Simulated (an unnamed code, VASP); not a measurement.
# Two plane-wave programs on AlPt

File INCAR:

```
PREC = Accurate
ENCUT = 520
EDIFF = 1E-7
ISMEAR = -1
SIGMA = 0.05
LREAL = False
LASPH = True
NELM = 80
ALGO = Normal
ISIF = 2
LWAVE = False
LCHARG = True
GGA = PE
LELF = True
LVHAR = True
NBANDS = 14
```

Contents of KPOINTS:

```
Automatic mesh
0
Gamma
  9 9 9
```

POSCAR

```
AlPt
1.0
    3.0915460000      0.0000000000      0.0000000000
    0.0000000000      3.0915460000      0.0000000000
    0.0000000000      0.0000000000      3.0915460000
Pt Al
1 1
Direct
    0.5062850000      0.5196950000      0.4906740000
   -0.0009840000     -0.0052820000      0.0038540000
```

input.yaml

```yaml
crystal:
  lattice:
    - [3.091546, 0.0, 0.0]
    - [0.0, 3.091546, 0.0]
    - [0.0, 0.0, 3.091546]
  atoms:
    - { symbol: Pt, position: [0.506285, 0.519695, 0.490674] }
    - { symbol: Al, position: [-0.000984, -0.005282, 0.003854] }
hamiltonian:
  xc: pbe
  pseudopotentials: { kind: paw }
kpoints:
  mp_grid: { grid: [9, 9, 9] }
scf:
  occupations: { method: fermi_dirac, width: 0.05 }
output:
  forces: true
  stress: true
  eigenvalues: true
```

Change from the starting cell: atoms moved at random, drawn with an rms of 0.05 Å.

Alike in both runs: task single point; functional PBE; k mesh 9 × 9 × 9; occupations fermi-dirac, width 0.05 eV; no spin polarisation.

|  | VASP | unnamed code |
| --- | --- | --- |
| version | VASP 6.6.1 | unnamed code |
| potentials or method | VASP PAW PBE potentials, release 64 (Pt, Al) | unnamed-code PAW |
| plane-wave cutoff (eV) | 520 | 420 |
| valence electrons in the cell | 13 | 21 |

|  | VASP | unnamed code | unnamed code less VASP |
| --- | --- | --- | --- |
| gap on the k mesh at the Fermi level (eV) | none | none | - |
| pressure (GPa) | 0.1 | 0.2 | +0.17 |
| largest component of the traceless stress (GPa) | 0.40 | 0.40 | -0.003 |
| rms of the force components (eV/Å) | 0.200 | 0.200 | -0.0008 |

Atom by atom the forces differ by 0.001 eV/Å (rms over components). A gap of «none» marks a metal or a gap that the smearing closes. With one functional, cell and mesh, what is left measures potentials, basis and numerics. The two sets of potentials don't hold the same shells in valence.

Spin-orbit coupling is left out, which matters for the levels of Pt.

Run times:

|  | VASP | unnamed code |
| --- | --- | --- |
| wall time | not given | 5.5 s |
| run on | 1 core | 2 threads |
| processor | AMD EPYC 9R45 (Zen 5) | Intel Xeon at 2.7 GHz |
| launch command | `mpirun -np 1 vasp_std > vasp.out` | `dft run input.yaml --threads 2 --pin off --max-ram 5120MiB --backend cpu --events-out ev --progress --plain --runs-dir out` |

Each time is that of a single run on a host shared with other jobs, which can slow it. A time includes anything else that the run computed. The unnamed code was a development build. These times show the scale of the cost.
